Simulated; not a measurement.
## LaSi

Level of theory: DFT, PBE, scalar-relativistic, no spin polarisation; plane waves to 420 eV with PAW datasets, 8×8×4 k-mesh, Gaussian smearing of 0.05 eV; PAW files: the program's generated set soft_2.

```
CELL_PARAMETERS angstrom
2.29330 -6.73219 0.00000
2.29330 6.73219 0.00000
0.00000 0.00000 6.63899
ATOMIC_POSITIONS crystal
La 0.27522 0.72478 0.25000
La 0.72478 0.27522 0.75000
La 0.55138 0.44862 0.25000
La 0.44862 0.55138 0.75000
Si 0.09128 0.90872 0.93708
Si 0.90872 0.09128 0.06292
Si 0.90872 0.09128 0.43708
Si 0.09128 0.90872 0.56292
```

The chain of runs began from a structure of the Materials Project database, expanded in volume; all values here are this work's own. Such entries can be computed or ordered models and not known phases.

The run above is the reference. The same cell was run again with other input settings; several of them aren't fit for production, so the rows show the settings' effect and aren't properties of the material.

| keys changed | outcome | ΔE (meV/atom) | P (GPa) | gap on the mesh (eV) | cell moment (μB) | largest force component (eV/Å) | SCF iterations | rough core-seconds | new warnings |
| --- | --- | --- | --- | --- | --- | --- | --- | --- | --- |
| none (reference) | converged | 0.0 | 0.0 | metal | – | 0.005 | – | – | – |
| scf.occupations.width: 0.05 → 0.15; basis.ecutwfc: 420 → "350 eV" | converged | 2.7 | 0.0 | metal | – | 0.027 | 6 | 23 | cutoff below recommended |
| hamiltonian.xc: "pbe" → "rpbe"; basis.xc_grid: 2; scf.initial_density.chi_scale: 0.0 | converged | – | 1.5 | metal | – | 0.023 | 8 | 60 | – |
| scf.occupations.width: 0.05 → null; scf.occupations.method: "gaussian" → "tetrahedron"; hamiltonian.hubbard: {"sites": [{"species": "La", "l": "f", "u_eff": 5.0}], "double_counting": "fll"}; scf.lower_state_search: "off" | converged | – | 1.1 | metal | – | 0.057 | 7 | 50 | band table not solved further; filled band counts differ across k points; tetrahedron derivatives may miss energy slope |
| kpoints.mp_grid.grid: [8, 8, 4] → [5, 5, 3] | converged | 1.7 | -0.1 | metal | – | 0.028 | 6 | 10 | – |
| kpoints.mp_grid.shift: [0.5, 0.5, 0.5]; scf.convergence.dr2_threshold: 1e-08 | converged | -0.8 | 0.0 | metal | – | 0.033 | 7 | 30 | stress scf threshold loose |
| hamiltonian.pseudopotentials: {"kind": "paw", "source": "jth"}; crystal.symmetry: {"detect": false} | converged | – | 0.1 | metal | – | 0.006 | 8 | 170 | cutoff below recommended; radial quadrature taken |

ΔE is the energy with the smearing extrapolated to zero. It is left out where the change alters the Hamiltonian or the spin treatment. The varied runs start from atomic densities (corrected by the program's trained start where that serves), with the default search for lower states unless a row changes it.

What happens with these changes: scf.algorithm: "direct_min"; kpoints.mp_grid.grid: [8, 8, 4] → [6, 6, 3]; scf.eigensolver.kind: "davidson"?

outcome converged, ΔE (meV/atom) 1.0, P (GPa) -0.1, gap on the mesh (eV) metal, largest force component (eV/Å) 0.041, SCF iterations 8, rough core-seconds 80.

Other pseudopotential files need their own cutoff; where it is too low, pressure and moments show the cutoff and not the files.

2 further runs (cut off, refused for memory, with changed atoms or starts, or in doubt) are left out.

Of the reference: These numbers lack spin–orbit coupling.

Hardware for the timed runs behind this: 4 threads of Arm Neoverse V1. The hosts were shared, and the program was a development build.
